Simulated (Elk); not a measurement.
Bands of Zr

```xyz
1
Lattice="0.0000 2.2646 2.2646 2.2646 0.0000 2.2646 2.2646 2.2646 0.0000" Properties=species:S:1:pos:R:3 pbc="T T T"
Zr    0.0000    0.0000    0.0000
```

Conventional cell: a = 4.529 Å, b = 4.529 Å, c = 4.529 Å, α = 90.00°, β = 90.00°, γ = 90.00°. Around Zr (atom 1) lie 12 Zr at 3.20 Å.

The cell is the one relaxed in the Materials Project (mp-8635), not relaxed further here; entries there can be hypothetical.

Level of theory: DFT, PBE, all-electron APW+lo, Dirac cores, scalar-relativistic bands (Elk 11.2.3 with local patches).

The runs use a Γ-centred 11×11×11 k mesh, Fermi–Dirac smearing of 0.0272 eV, R·Kmax = 8 on the mean sphere radius, lmax = 10, no spin polarisation; no run of a second program bears this one out, and levels, gaps and moments can depend on Elk's basis and start.

Points in fractions of the reciprocal vectors of this cell: Γ (0, 0, 0), X (0.5, 0, 0.5), U (0.625, 0.25, 0.625), K (0.375, 0.375, 0.75), L (0.5, 0.5, 0.5), W (0.5, 0.25, 0.75). The path joins them by straight lines in the order Γ–X–U–K–Γ–L–W–X; legs that retrace an earlier one aren't tabulated. Energies are in eV from the Fermi level.

**Question.** Is there a gap?

**Answer.** none: bands cross the Fermi level, a metal.

**Question.** List the levels between -5 and 5 eV at the symmetry points.

**Answer.** 
Γ: 1.03 (×3), 3.46 (×2)
X: -2.93, -2.14, 3.06
U: -2.04, -1.31, 0.99, 3.41, 4.96
K: -2.04, -1.31, 0.99, 3.41, 4.96
L: -2.89, 0.85 (×2), 1.16
W: -1.69, -0.34 (×2), 2.47

The Elk run behind this took 22 s on one thread (processor not recorded).
